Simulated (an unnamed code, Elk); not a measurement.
Convergence of Hf

```yaml
crystal:
  lattice:
    - [-1.80500, 1.80500, 1.80500]
    - [1.80500, -1.80500, 1.80500]
    - [1.80500, 1.80500, -1.80500]
  atoms:
    - { symbol: Hf, position: [0.00000, 0.00000, 0.00000] }
```

The cell comes from COD entry 1522789, which wasn't checked; take it as a given geometry.

Spin–orbit coupling is left out, though it moves levels of the heavy atoms by tenths of an eV or more.

Sphere radii of the base run: Hf 2.73 bohr.

Theory: DFT, PBE, all-electron APW+lo, Dirac cores, scalar-relativistic bands (Elk 11.2.3 with local patches).

Numerical set-up: a Γ-centred 11×11×11 k mesh, Fermi–Dirac smearing of 0.0544 eV, R·Kmax = 8 on the mean sphere radius, lmax = 10, no spin polarisation; the unnamed code's LAPW agrees with Elk's plain run of this crystal in finding no gap (where the two part, Elk's levels and gaps are left out). One setting is then changed at a time. Where lmaxapw falls under 7, lmaxo is cut to it too; an energy that falls with a smaller angular cutoff is a truncation error, not a better state.

| lmaxapw | free energy less the base's (meV/atom) | Hf 1s below the Fermi level (eV) | charge in the sphere of Hf (e) | loops | basis size at Γ |
| --- | --- | --- | --- | --- | --- |
| 10 (base) | 0.0 | 65197.03 | 70.171 | 16 | 113 |
| 4 | ? | 65197.02 | 70.175 | 17 | 113 |
| 5 | -52.0 | 65197.03 | 70.175 | 17 | 113 |
| 6 | -20.4 | 65197.03 | 70.172 | 17 | 113 |
| 8 | ? | 65197.03 | 70.171 | 17 | 113 |
| 12 | 0.2 | 65197.03 | 70.171 | 17 | 113 |

(1) Give the missing entry: row "4", column "free energy less the base's (meV/atom)".

(2) What belongs in the row "8", column "free energy less the base's (meV/atom)"?

Results:

(1) -144.

(2) -3.5.

Wall time of the runs: unnamed code, 19 s. They ran on one thread of Arm Neoverse N1 or Arm Neoverse V1 (where recorded). Each time covers all that its run computed. Some hosts were shared with other jobs. The unnamed code was a development build.
